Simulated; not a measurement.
Runs of the program on SnSb (Stistaite). The structure is trigonal, space group R-3m (No. 166). Conventional cell: a = 4.307 Å, b = 4.307 Å, c = 10.721 Å, α = 90.00°, β = 90.00°, γ = 120.00°. Around Sb (site symmetry -3m) lie 6 Sn at 3.06 Å. Sn (site symmetry -3m) is surrounded by 6 Sb at 3.06 Å.

```csv
task,level,cell,cutoff (eV),smearing,pressure (GPa),relaxed volume (Å³/atom)
relaxation of cell and atoms,BLYP,relaxed,-,fermi-dirac 0.05 eV,0.0,32.31
relaxation of cell and atoms,BLYP+D3(BJ),relaxed,-,fermi-dirac 0.05 eV,0.0,(a)
single point,RPBE,as given,203,gaussian 0.1 eV,3.2,-
relaxation of cell and atoms,PBEsol,relaxed,-,fermi-dirac 0.05 eV,0.0,28.20
band structure,r2SCAN,as given,203,fermi-dirac 0.05 eV,(b),-
```

Alike in all rows: potentials or basis all-electron LAPW, scalar-relativistic; no spin polarisation; k mesh 8 × 8 × 8; basis error allowed 0.001 eV/atom.

Question: Estimate the missing entries.

Answer: (a) 28.79; (b) 0.4.

Caveats: the volume moved by +13 % from the deposited cell, more than functionals usually miss (some runs).

Runs at the PBE level aren't shown here.

Wall time of the runs with 2 atoms in the input: RPBE single point, 8.7 s; r2SCAN band structure, 13 s; PBEsol cell relaxation, 22 s; BLYP+D3(BJ) cell relaxation, 24 s; BLYP cell relaxation, 33 s. They ran on one thread of AMD EPYC 9R14 (Zen 4). This isn't a like-for-like benchmark. The hosts were shared with other jobs. The program was a development build.
